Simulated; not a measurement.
A first try at an equation of state with a fit of Ge, space group Fd-3m, using the program through its Python package.

`run_eos.py`:
```python
"""Energy against volume for Ge, with a fit."""

import warnings

import dft as az
from ase.eos import EquationOfState
from ase.units import GPa
import numpy as np

VECTORS = np.array([
    [0.0, 2.82891, 2.82891],
    [2.82891, 0.0, 2.82891],
    [2.82891, 2.82891, 0.0],
])
SITES = [
    ("Ge", [0.0, 0.0, 0.0]),
    ("Ge", [0.25, 0.25, 0.25]),
]


def crystal_on(cell):
    crystal = az.Crystal(lattice=az.Lattice.of(cell))
    for symbol, position in SITES:
        crystal = crystal.atom(symbol, position)
    return crystal

warnings.simplefilter("ignore", az.DeckWarning)

# uniform scaling of the cell
volumes, energies, pressures = [], [], []
for scale in np.linspace(0.9, 1.1, 9):
    cell = VECTORS * scale ** (1 / 3)
    calculation = crystal_on(cell).calculation()
    calculation = calculation.functional("pbe")
    calculation = calculation.occupations("fixed").basis(500)
    calculation = calculation.kpoints(6, 6, 6).stress()
    report = calculation.run(threads=1).report
    volumes.append(abs(np.linalg.det(cell)) / len(SITES))
    energies.append(report["free_energy_ev"] / len(SITES))
    pressures.append(np.trace(report["stress_gpa"]) / 3)
    print(f"V = {volumes[-1]:8.4f} A^3/atom  F = {energies[-1]:.5f} eV/atom  P = {pressures[-1]:8.3f} GPa")

eos = EquationOfState(volumes, energies, eos="sj")
v0, e0, bulk = eos.fit()
print(f"V0 = {v0:.4f} A^3/atom, E0 = {e0:.5f} eV/atom, B = {bulk / GPa:.1f} GPa")
eos.plot("eos.png")
```

```console
$ python run_eos.py
V =  20.3751 A^3/atom  F = -4294.83357 eV/atom  P =   13.754 GPa
V =  20.9411 A^3/atom  F = -4294.87653 eV/atom  P =   10.634 GPa
V =  21.5071 A^3/atom  F = -4294.90918 eV/atom  P =    7.915 GPa
V =  22.0730 A^3/atom  F = -4294.93286 eV/atom  P =    5.546 GPa
V =  22.6390 A^3/atom  F = -4294.94872 eV/atom  P =    3.482 GPa
RunWarning: a fill by count may have filled part of one level: at k-index 0 the highest filled band, 8.262264 eV, and the lowest empty band, 8.262264 eV, stand 1.954e-14 eV apart, within the solve's [...]
V =  23.2050 A^3/atom  F = -4294.95866 eV/atom  P =    1.968 GPa
V =  23.7710 A^3/atom  F = -4294.96276 eV/atom  P =    0.388 GPa
RunWarning: iter 1: σ=0 fill of 14 bands saw a band overlap (occupied 7.6802 eV > unoccupied 7.6522 eV) — on an unconverged iterate often a transient of an unconverged empty band; one that stands at [...]
RunWarning: the bands overlap at the fill by count (14 filled at each k-point of a channel): the highest filled level, 7.661315 eV at k-index 0, stands 0.0290 eV over the lowest empty one, 7.632328 [...]
V =  24.3369 A^3/atom  F = -4294.96164 eV/atom  P =   -0.990 GPa
V =  24.9029 A^3/atom  F = -4294.95597 eV/atom  P =   -2.190 GPa
V0 = 23.9202 A^3/atom, E0 = -4294.96273 eV/atom, B = 57.0 GPa
```
(Warnings from the package without file and line, shortened, repeats left out.)

No error stopped it. What is wrong with the input all the same?

The fault: fixed occupations, though the bands overlap at this level of theory. Mended:

`run_eos.py`:
```python
"""Energy against volume for Ge, with a fit."""

import warnings

import dft as az
from ase.eos import EquationOfState
from ase.units import GPa
import numpy as np

VECTORS = np.array([
    [0.0, 2.82891, 2.82891],
    [2.82891, 0.0, 2.82891],
    [2.82891, 2.82891, 0.0],
])
SITES = [
    ("Ge", [0.0, 0.0, 0.0]),
    ("Ge", [0.25, 0.25, 0.25]),
]


def crystal_on(cell):
    crystal = az.Crystal(lattice=az.Lattice.of(cell))
    for symbol, position in SITES:
        crystal = crystal.atom(symbol, position)
    return crystal

warnings.simplefilter("ignore", az.DeckWarning)

# uniform scaling of the cell
volumes, energies, pressures = [], [], []
for scale in np.linspace(0.9, 1.1, 9):
    cell = VECTORS * scale ** (1 / 3)
    calculation = crystal_on(cell).calculation()
    calculation = calculation.functional("pbe")
    calculation = calculation.occupations("fermi_dirac", width=0.05).basis(500)
    calculation = calculation.kpoints(6, 6, 6).stress()
    report = calculation.run(threads=1).report
    volumes.append(abs(np.linalg.det(cell)) / len(SITES))
    energies.append(report["free_energy_ev"] / len(SITES))
    pressures.append(np.trace(report["stress_gpa"]) / 3)
    print(f"V = {volumes[-1]:8.4f} A^3/atom  F = {energies[-1]:.5f} eV/atom  P = {pressures[-1]:8.3f} GPa")

eos = EquationOfState(volumes, energies, eos="sj")
v0, e0, bulk = eos.fit()
print(f"V0 = {v0:.4f} A^3/atom, E0 = {e0:.5f} eV/atom, B = {bulk / GPa:.1f} GPa")
eos.plot("eos.png")
```

After the fix:

`python run_eos.py` gives:
```text
V =  20.3751 A^3/atom  F = -4294.83359 eV/atom  P =   13.754 GPa
V =  20.9411 A^3/atom  F = -4294.87655 eV/atom  P =   10.639 GPa
V =  21.5071 A^3/atom  F = -4294.90923 eV/atom  P =    7.928 GPa
V =  22.0730 A^3/atom  F = -4294.93299 eV/atom  P =    5.585 GPa
V =  22.6390 A^3/atom  F = -4294.94922 eV/atom  P =    3.681 GPa
V =  23.2050 A^3/atom  F = -4294.95925 eV/atom  P =    2.006 GPa
V =  23.7710 A^3/atom  F = -4294.96356 eV/atom  P =    0.467 GPa
V =  24.3369 A^3/atom  F = -4294.96279 eV/atom  P =   -0.876 GPa
V =  24.9029 A^3/atom  F = -4294.95756 eV/atom  P =   -2.055 GPa
V0 = 23.9579 A^3/atom, E0 = -4294.96368 eV/atom, B = 55.9 GPa
```

Absolute energies stand on the zero of these potentials, so only differences at equal settings mean something. Pressure is positive in compression. The whole script took 10 s on 1 thread of Arm Neoverse V1, on a shared host, peak memory 0.37 GiB.
